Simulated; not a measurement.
Input and command of a calculation (plane waves; scalar-relativistic PAW potentials unless the input names others):

```yaml
crystal:
  lattice:
    - [5.725880275, 0.0, 0.0]
    - [-2.8629401375, 4.9587577772, 0.0]
    - [0.0, 0.0, 24.012742501]
  atoms:
    - { symbol: Sc, position: [0.6666666667, 0.3333333333, 0.3539787261] }
    - { symbol: Al, position: [0.1666666667, 0.3333333333, 0.3539787261] }
    - { symbol: Al, position: [0.1666666667, 0.8333333333, 0.3539787261] }
    - { symbol: Al, position: [0.6666666667, 0.8333333333, 0.3539787261] }
    - { symbol: Sc, position: [0.3333333333, 0.6666666667, 0.451326242] }
    - { symbol: Al, position: [0.8333333333, 0.6666666667, 0.451326242] }
    - { symbol: Al, position: [0.8333333333, 0.1666666667, 0.451326242] }
    - { symbol: Al, position: [0.3333333333, 0.1666666667, 0.451326242] }
    - { symbol: Sc, position: [0.0, 0.0, 0.548673758] }
    - { symbol: Al, position: [0.5, 0.0, 0.548673758] }
    - { symbol: Al, position: [0.5, 0.5, 0.548673758] }
    - { symbol: Al, position: [0.0, 0.5, 0.548673758] }
    - { symbol: Sc, position: [0.6666666667, 0.3333333333, 0.6460212739] }
    - { symbol: Al, position: [0.1666666667, 0.3333333333, 0.6460212739] }
    - { symbol: Al, position: [0.1666666667, 0.8333333333, 0.6460212739] }
    - { symbol: Al, position: [0.6666666667, 0.8333333333, 0.6460212739] }
basis:
  ecutwfc: 420
kpoints:
  mp_grid: { grid: [6, 6, 1] }
hamiltonian:
  xc: gga
  dispersion: d3bj
scf:
  occupations: { method: gaussian, width: 0.1 }
  max_iter: 80
output:
  forces: true
  eigenvalues: true
relax:
  adjacent_minimum: "off"
  f_tol: 0.03
  max_steps: 70
  constraints: [{ sites: [0, 1, 2, 3, 4, 5, 6, 7] }]
efield:
  axis: 3
  dipole_correction: true
  ramp_width: 0.04
```

```bash
dft run input.yaml --threads 2 --pin off --max-ram 5120MiB --backend cpu --events-out ev --progress --plain --runs-dir out
```

Problem. Will this input run?

Solution. The program refuses it, because of an unknown functional (hamiltonian.xc: "pbe" → "gga"). With the sound run's settings it is accepted.

Abridged log:
```
Error: YAML parse error: error: line 28 column 7: hamiltonian.xc: unknown variant `gga`, expected one of `lda`, `lda-pw`, `pw92`, `pbe`, `pbesol`, `rpbe`, `revpbe`, `blyp`, `pbe0`, `revpbe0`, `b3lyp`, `b3lyp5`, `hse06`, `wpbeh`, `hiss`, `lc_wpbe`, `cam_b3lyp`, `hf`, `r2scan`, `r2scanh`, `r2scan0`, `r2scan50`
  --> <input>:28:7
   |
26 |   mp_grid: { grid: [6, 6, 1] }
27 | hamiltonian:
28 |   xc: gga
   |       ^ hamiltonian.xc: unknown variant `gga`, expected one of `lda`, `lda-pw`, `pw92`, `pbe`, `pbesol`, `rpbe`, `revpbe`, `blyp`, `pbe0`, `revpbe0`, `b3lyp`, `b3lyp5`, `hse06`, `wpbeh`, `hiss`, `lc_wpbe`, `cam_b3lyp`, `hf`, `r2scan`, `r2scanh`, `r2scan0`, `r2scan50`
29 |   dispersion: d3bj
30 | scf:
   |
```